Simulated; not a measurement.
Runs of the program on CsI. Symmetry: Pm-3m, No. 221, cubic system. Conventional cell: a = 4.567 Å, b = 4.567 Å, c = 4.567 Å, α = 90.00°, β = 90.00°, γ = 90.00°. Cs (site symmetry m-3m) is surrounded by 8 I at 3.95 Å. I (site symmetry m-3m) is surrounded by 8 Cs at 3.95 Å.

```tsv
task	level	potentials or basis	spin	cell	k mesh	cutoff (eV)	smearing	gap on the mesh (eV)	pressure (GPa)	relaxed volume (Å³/atom)
single point	LDA	all-electron LAPW, scalar-relativistic	off	as given	6 × 6 × 6	91	gaussian 0.05 eV	3.53	-1.4	-
relaxation of cell and atoms	BLYP+D4	all-electron LAPW, scalar-relativistic	off	relaxed	6 × 6 × 6	-	fermi-dirac 0.05 eV	3.78	0.0	50.16
relaxation of cell and atoms	PBEsol+D3(BJ)	all-electron LAPW, scalar-relativistic	off	relaxed	6 × 6 × 6	-	fermi-dirac 0.05 eV	(a)	0.0	42.43
phonons	PBEsol	all-electron LAPW, scalar-relativistic	off	as given	5 × 5 × 5	97	fermi-dirac 0.05 eV	3.76	-	-
relaxation of cell and atoms	RPBE+D4	all-electron LAPW, scalar-relativistic	off	relaxed	6 × 6 × 6	-	fermi-dirac 0.05 eV	(c)	0.0	51.51
relaxation of cell and atoms	RPBE+D3(BJ)	all-electron LAPW, scalar-relativistic	off	relaxed	6 × 6 × 6	-	fermi-dirac 0.05 eV	2.96	0.0	30.66
band structure	revPBE	all-electron LAPW, scalar-relativistic	off	as given	6 × 6 × 6	90	fermi-dirac 0.05 eV	4.11	1.7	-
band structure	PBEsol	all-electron LAPW, relativistic spinors	SOC, no magnetisation	as given	5 × 5 × 5	91	fermi-dirac 0.05 eV	(b)	-0.4	-
```

Alike in all rows: basis error allowed 0.001 eV/atom.

Problem. Fill in the values left out.

Solution. (a) 3.88; (b) 3.47; (c) 3.94.

Caveats: spin-orbit coupling is left out, which moves the levels of the heavy elements (some runs); the volume moved by -11 % from the deposited cell, more than functionals usually miss (some runs); an odd mesh through Γ misses points on the zone boundary, where band edges often lie (some runs); the volume moved by over 15 % (some runs); the volume moved by -36 % from the deposited cell, more than functionals usually miss (some runs).

A k mesh can miss the band edges, and rows without SOC leave out spin-orbit coupling on Cs, I.

Runs at the PBE level aren't shown here.

Timing: 8 timed runs behind this took 1.7 to 55 s of wall time each (median 11 s), on one thread of various AMD EPYC and Arm Neoverse processors. Of these: LDA single point, 1.7 s; revPBE band structure, 3.1 s; BLYP+D4 cell relaxation, 4.9 s; RPBE+D4 cell relaxation, 16 s; PBEsol+D3(BJ) cell relaxation, 17 s; PBEsol band structure with spin-orbit coupling, 55 s. Launch command: `dft run input.yaml --threads 1 --pin off --max-ram 3072MiB --backend cpu --events-out ev --progress --plain --runs-dir out`. Each time covers all that its run computed. The hosts were shared, and the program was a development build.
